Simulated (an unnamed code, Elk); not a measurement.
# Deep levels in AgPt₃

```
Ag Pt
1.0
     3.90000    0.00000    0.00000
     0.00000    3.90000    0.00000
     0.00000    0.00000    3.90000
Ag Pt
1 3
Direct
  0.00000 0.00000 0.00000
  0.00000 0.50000 0.50000
  0.50000 0.00000 0.50000
  0.50000 0.50000 0.00000
```

Atoms are numbered in the order listed.

The geometry is COD entry 1509516, unchecked; take it as a test cell. It is an old determination, and later ones may differ.

Spin polarisation is left out, and whether a magnetic state lies lower isn't shown here.

Theory: Elk 11.2.3 with local patches, DFT, PBE, all-electron APW+lo, Dirac cores, scalar-relativistic bands.

Sampling and basis: a Γ-centred 8×8×8 k mesh, Fermi–Dirac smearing of 0.0816 eV, R·Kmax = 8 on the mean sphere radius, lmax = 10, no spin polarisation; the unnamed code's LAPW agrees with Elk's plain run of this crystal in finding no gap (where the two part, Elk's levels and gaps are left out).

Levels are Kohn–Sham eigenvalues in eV below the Fermi level. Cores are solved by the Dirac equation on point nuclei, without Breit or QED terms; the bands are scalar-relativistic. These are initial-state values: measured binding energies are usually larger (except deep s levels of the heaviest atoms), while splittings and shifts carry over better.

Ag1 (sphere radius 2.23 bohr, 45.13 e inside): 1s 25313.1, 2s 3723.6, 2p1/2 3460.1, 2p3/2 3284.7, 3s 680.26, 3p1/2 575.43, 3p3/2 544.48, 3d3/2 358.97, 3d5/2 352.74
Pt2 (sphere radius 2.40 bohr, 76.18 e inside): 1s 78312.8, 2s 13744.5, 2p1/2 13171.2, 2p3/2 11441.9, 3s 3226.0, 3p1/2 2969.1, 3p3/2 2588.9, 3d3/2 2162.1, 3d5/2 2080.2, 4s 690.79, 4p1/2 581.86, 4p3/2 491.32, 4d3/2 313.16, 4d5/2 296.32, 5s 98.29

(1) What are the spin–orbit splittings of the core shells of Ag1?

## Answers

(1) 2p 175.4 eV, 3p 30.9 eV, 3d 6.2 eV.

Wall-clock with 4 atoms in the input: unnamed code, 69 s, on one thread (processor not recorded). Time covers all that its run computed. The unnamed code was a development build.
